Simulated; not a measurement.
## As2O3: ¹⁷O nuclear quadrupole resonance

Cell: a computed structure from the Materials Project (it need not be an observed phase), atoms as given.

Space group Fd-3m:1 (No. 227); a = 11.1472 Å.

```
site  Wyckoff  site symmetry       x       y       z
  As      32e            .3m  0.3529  0.3529  0.8529
   O      48f           2.mm  0.2500  0.4237  0.7500
```

One atom of each set is listed; the run and its k-mesh use a cell of 20 atoms with edges of 7.88, 7.88, 7.88 Å.

The numbers come from a DFT calculation (LDA, plane waves and PAW, scalar-relativistic, 420 eV cutoff, Γ-centred 4×4×4 k-points, Fermi–Dirac smearing 0.02 eV).

¹⁷O: I = 5/2, Q = -25.58 mb (year-2017 value). Static lattice, zero field.

Q: At which frequencies do the ¹⁷O NQR lines lie?

A: For I = 5/2 and η = 0 the lines are 3|C_Q|/20 and twice that; η pulls their ratio below 2. At large η the states mix, and weaker lines appear at sums of the main ones; lines under 5 % of the strongest are left out.

| site | atoms | V_zz (10²¹ V/m²) | C_Q (MHz) | η | line frequencies (MHz) |
| --- | --- | --- | --- | --- | --- |
| O | 12 | 11.52 | -7.12 | 0.71 | 1.54, 1.98, 3.52 |

At O V_zz runs parallel to the line that joins its two neighbours (within 1°).

The largest force is 0.3 eV/Å, so the atoms aren't at the calculated equilibrium and relaxing them would move these values.

The run behind this (20 atoms in its input) took 22 s of wall time on one thread of Intel Xeon Platinum 8375C (Ice Lake). Launch command: `dft run input.yaml --threads 1 --pin off --max-ram 2560MiB --backend cpu --events-out ev --progress --plain --runs-dir out`. The host was shared, so the time is rough. The program was a development build.
